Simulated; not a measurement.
A surface is cut from this relaxed crystal of TiGa3:

```
Ti Ga
1.0
    -1.90078    1.90078    4.41025
     1.90078   -1.90078    4.41025
     1.90078    1.90078   -4.41025
Ti Ga
1 3
Cartesian
  0.0000 0.0000 0.0000
  0.0000 0.0000 4.4102
  0.0000 1.9008 2.2051
  1.9008 0.0000 2.2051
```

Miller indices refer to the conventional cell of I4/mmm (No. 139), a = 3.802 Å, b = 3.802 Å, c = 8.820 Å, α = 90.00°, β = 90.00°, γ = 90.00°.

The (001) slab of 6 planes, 11.0 Å thick with 15 Å of vacuum as cut; outer planes TiGa (top) and Ga (bottom).

All numbers below come from an electronic-structure code, DFT PBE, scalar-relativistic, plane waves, PAW. Plane waves to 420 eV, a k mesh through Γ of 9×9×1 on the computed 12-atom cell and Gaussian smearing (0.10 eV); no spin polarisation. The cell repeats along c with a dipole correction in the vacuum.

With the atoms at the bulk's places:

```yaml
Surface_energy_mean_of_both_faces: 1.47 J/m²
Work_function: 3.94 eV (top), 4.44 eV (bottom)
Dipole_of_the_slab_along_+c_per_cell: 0.04 e·Å
```

(1) What changes when all atoms relax within this surface cell and its symmetry?

Results:

(1) The energy falls by 0.105 J/m² a face, and the largest move is 0.28 Å.

```json
{
 "Surface energy (mean of both faces)": "1.36 J/m²",
 "Work function": "4.17 eV (top), 4.41 eV (bottom)",
 "Dipole of the slab along +c, per cell": "0.02 e·Å"
}
```

```csv
plane (bottom to top),atoms,"spacing to next, bulk (Å)",relaxed (Å),change (%),rumpling (Å)
1,Ga2,2.205,2.182,-1.1,0.000
2,TiGa,2.205,2.184,-1.0,0.029
3,Ga2,2.205,2.242,+1.7,0.000
4,TiGa,2.205,2.227,+1.0,0.157
5,Ga2,2.205,2.263,+2.6,0.000
6,TiGa,,,,0.422
```

Wall times, where recorded: PBE single point (2 runs, 4 to 12 atoms), 4.7 to 37 s each; PBE cell relaxation (4 atoms), 50 s; PBE relaxation (12 atoms), 3.3 min. They ran on one thread of AMD EPYC 9R45 (Zen 5), where recorded. The times give a sense of scale, and aren't a controlled comparison. Some hosts were shared, and the program was a development build.
